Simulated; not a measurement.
Pd3Au, space group Pm-3m, the spin response to a magnetic field

Computed with the Python package of the program (0.2.0).

Contents of `pd3au.extxyz`:
```text
4
Lattice="3.96767809 0.0 0.0 0.0 3.96767809 0.0 0.0 0.0 3.96767809" Properties=species:S:1:pos:R:3 pbc="T T T"
Pd    1.98383905    1.98383905    0.00000000
Pd    1.98383905    0.00000000    1.98383905
Pd    0.00000000    1.98383905    1.98383905
Au    0.00000000    0.00000000    0.00000000
```

Run as a notebook:

In [1]:
```python
import dft as az
import numpy as np
```

In [2]:
```python
system = az.Crystal.from_extxyz("pd3au.extxyz")
```

In [3]:
```python
job = (
    system.calculation()
    .functional("pbesol")
    .basis(31 * az.Ry)
    .kpoints(spacing=0.29)
    .occupations("Fermi-Dirac", width=0.1)
    .scf(tolerance=1e-07)
    .spin("collinear")
)
# the field acts on the spins alone; such large fields lift the response over the noise
rows = []
for tesla in [0, 100, 200, 400]:
    summary = (job.magnetic_field(tesla) if tesla else job).run(threads=1, backend="cpu").report
    rows.append((tesla, summary["magnetization_mub"], summary["free_energy_ev"], summary["components"].get("e_zeeman", 0.0)))
for row in rows:
    print("; ".join(f"{name} = {round(v, 4) if isinstance(v, float) else v}" for name, v in zip(["B (T)", "moment muB", "F eV", "Zeeman term eV"], row)))
slope = np.polyfit([row[0] for row in rows], [row[1] for row in rows], 1)[0]
print(f"dM/dB = {1000 * slope:.4f} muB per 1000 T per cell")
```
```text
RunWarning: this spin-polarised run has no starting moment large enough to seed its density, so its SCF can try parallel moments of its own, which can die out, and starts no order whose moments cancel. Behind that start scf.lower_state_search: light tries no other order and makes no probe for moments, and off searches [...]
B (T) = 0; moment muB = 0.0; F eV = -33727.3166; Zeeman term eV = 0.0
B (T) = 100; moment muB = 0.0596; F eV = -33727.3168; Zeeman term eV = -0.0003
B (T) = 200; moment muB = 0.1184; F eV = -33727.3173; Zeeman term eV = -0.0014
B (T) = 400; moment muB = 0.2302; F eV = -33727.3193; Zeeman term eV = -0.0053
dM/dB = 0.5747 muB per 1000 T per cell
```

Absolute energies stand on the zero of these potentials, so only differences at equal settings mean something. A total without «per atom» is that of the cell as typed. The mesh is modest for a metal, so energies can be off by several to tens of meV an atom and pressures by half a GPa or more; differences at equal mesh fare better. Spin-orbit coupling, which matters for elements this heavy, is left out. This cell is a computed structure, which may not be the phase found in nature. Warnings are shown shortened and without file and line. Orbital magnetism is left out. The response of a metal hangs strongly on mesh and smearing, and a straight-line fit holds only where the moment is linear in the field. Wall time of the script: 31 s on 1 thread of Arm Neoverse V2, with other jobs on the host, peak memory 0.44 GiB.

(Lines on the test bed's own set-up are left out of the output.)
